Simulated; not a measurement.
How long does this run take?

```yaml
crystal:
  lattice:
    - [-4.4115459318, 4.4115459318, 4.3928185244]
    - [4.4115459318, -4.4115459318, 4.3928185244]
    - [4.4115459318, 4.4115459318, -4.3928185244]
  atoms:
    - { symbol: Sr, position: [0.5, 0.5, 0.0] }
    - { symbol: Sr, position: [0.25, 0.75, 0.5] }
    - { symbol: La, position: [0.00444273, 0.625, 0.87944273] }
    - { symbol: La, position: [0.875, 0.99555727, 0.62055727] }
    - { symbol: La, position: [0.74555727, 0.125, 0.12055727] }
    - { symbol: La, position: [0.375, 0.25444273, 0.37944273] }
    - { symbol: S, position: [0.11788007, 0.36696282, 0.10030284] }
    - { symbol: S, position: [0.76757723, 0.51665998, 0.39969716] }
    - { symbol: S, position: [0.63303718, 0.73334002, 0.75091725] }
    - { symbol: S, position: [0.48334002, 0.88303718, 0.25091725] }
    - { symbol: S, position: [0.26665998, 0.01757723, 0.89969716] }
    - { symbol: S, position: [0.98242277, 0.88211993, 0.24908275] }
    - { symbol: S, position: [0.63211993, 0.23242277, 0.74908275] }
    - { symbol: S, position: [0.11696282, 0.36788007, 0.60030284] }
kpoints:
  mp_grid: { grid: [5, 5, 5] }
scf:
  occupations: { method: fermi_dirac, width: 0.02 }
hamiltonian:
  xc: pbe
  pseudopotentials: { kind: paw, frozen_core: stored }
output:
  forces: true
  stress: true
  populations: true
  efg: { quadrupole_moments_barn: { Sr: 0.305, La: 0.206, S: -0.0694 } }
  write_density: true
  write_potential: true
  elf: true
  volumetric_format: npy
```

```sh
dft run input.yaml --threads 1 --pin off --max-ram 3072MiB --backend cpu --events-out ev --progress --plain --runs-dir out
```

It runs on 1 thread of Intel Xeon Platinum 8375C CPU @ 2.90GHz (Ice Lake) (x86_64; 16 cores open to the job, memory cap 3.0 GiB, no GPU), a shared host with a load of 0.3 a core.

Problem. How much time and memory should be set aside?

Solution. About 49 s of wall time (49 s of CPU time) and 0.76 GiB. The run holds 112 valence electrons in 70 bands, about 6683 plane waves a k-point and 18 irreducible k-points, and took 7 SCF iterations. Times on a shared host vary by tens of per cent.
